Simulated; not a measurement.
# SnS2 (Berndtite-2T): convergence with n extra bands

Input of the first run (n extra bands 1); the others differ in this setting and in those tied to it:

The input input.yaml:

```yaml
crystal:
  lattice:
    - [3.639, 0.0, 0.0]
    - [-1.8195, 3.1514664444, 0.0]
    - [0.0, 0.0, 5.868]
  atoms:
    - { symbol: Sn, position: [0.0, 0.0, 0.0] }
    - { symbol: S, position: [0.6666666667, 0.3333333333, 0.75] }
    - { symbol: S, position: [0.3333333333, 0.6666666667, 0.25] }
hamiltonian:
  xc: pbesol
  pseudopotentials: { kind: paw, source: jth, xc_functional: pbe }
kpoints:
  mp_grid: { grid: [7, 7, 4] }
scf:
  occupations: { method: gaussian, width: 0.1 }
  n_extra_bands: 1
output:
  forces: true
  stress: true
  eigenvalues: true
```

Potentials or basis: JTH PAW.

Run with:

```console
$ dft run input.yaml --threads 2 --pin off --max-ram 5632MiB --backend cpu --events-out ev --progress --plain --runs-dir out
```

Hardware: 2 threads of Arm Neoverse V2 (shared host).

```tsv
n extra bands	energy less the tightest run, at zero smearing (meV/atom)	SCF cycles	CPU time (s)	peak memory (GiB)
1	0.00	8	84	3.2
2	0.00	8	94	3.2
4	0.00	8	90	3.3
8	0.00	8	140	3.6
16	0.00	7	140	4.2
32	0.00	7	190	4.7
```

Against the tightest run, the energy stays within 1 meV/atom from 1 on. The tightest run that finished is the yardstick and may itself not be fully converged.

Caveat, for the tightest run too: odd divisions of the mesh miss points on the zone boundary, where band edges often lie, so the gap on the mesh can be too wide; spin-orbit coupling is left out, which moves the levels of the heavy elements.
